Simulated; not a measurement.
**ZrSi in the CrB-type structure**

**What was measured.** A cell as deposited of orthorhombic ZrSi (space group Cmcm), temperature not stated, from the Crystallography Open Database (1969), has axes, shortest first, 3.748, 3.764, 9.917 Å and 17.49 Å³/atom.

Method: PBE, scalar-relativistic; no spin polarisation; PAW, 420 eV, 10×10×10 k-mesh, Gaussian smearing of 0.05 eV. The datasets are the program's generated set soft_2.

```xyz
4
Lattice="1.8884 -4.9805 0.0000 1.8884 4.9805 0.0000 0.0000 0.0000 3.7660" Properties=species:S:1:pos:R:3 pbc="T T T"
Zr    1.8884   -3.5347    0.9415
Zr    1.8884    3.5347    2.8245
Si    1.8884   -0.7861    0.9415
Si    1.8884    0.7861    2.8245
```

The start was a prototype's sites filled with these elements; the Crystallography Open Database holds the compound in this structure.

The cell above was scaled in volume, and shape and atoms were relaxed at each volume within its symmetry. Energies are counted from the cell above.

```tsv
V (Å³/atom)	ΔE (meV/atom)	P (GPa)
16.74	?	?
17.00	13.5	6.3
17.36	3.3	3.0
17.71	0.0	0.0
18.06	3.0	-2.7
18.42	11.8	-5.1
18.95	34.3	-8.4
19.48	66.7	-11.1
```

(1) Fill in the withheld row.

(2) What do the points give for the equilibrium volume, the bulk modulus and its pressure derivative (third-order Birch–Murnaghan)?

Answers:

(1) ΔE (meV/atom): 26.2, P (GPa): 9.1.

(2) V0 = 17.71 Å³/atom, B0 = 142 GPa, B0′ = 4.2.

B0·V0 = 142.3 GPa × 17.71 Å³ = 15.73 eV/atom sets the scale: near the minimum ΔE ≈ ½ B0 V0 x², with x = V/V0 − 1, and a pressure of 1.4 GPa squeezes the volume by about 1 %. At the ends of the curve: x = −5.5 % predicts 23.8 meV/atom and the run gives 26.2; x = +10.0 % predicts 78.7 meV/atom and the run gives 66.7. Compression costs more and expansion less than the parabola says, since the crystal stiffens as it shrinks; B0′ measures that.

**Against experiment.** PBE gives 3.766, 3.777, 9.961 Å and 17.71 Å³/atom, +1.3 % in volume (+0.4 % in length) from the database's cell. PBE usually overestimates volumes by a few per cent. The run is a metal.

Wall time of the runs with 4 atoms in the input, where recorded: PBE fixed-volume relaxation (7 runs), 54 to 66 s each; PBE single point, 85 s. They ran on 2 threads of Arm Neoverse N1. Launch command: `dft run input.yaml --threads 2 --pin off --max-ram 2662MiB --backend cpu --events-out ev --progress --plain --runs-dir out`. This isn't a like-for-like benchmark. The hosts were shared, so the times are rough. The program was a development build.
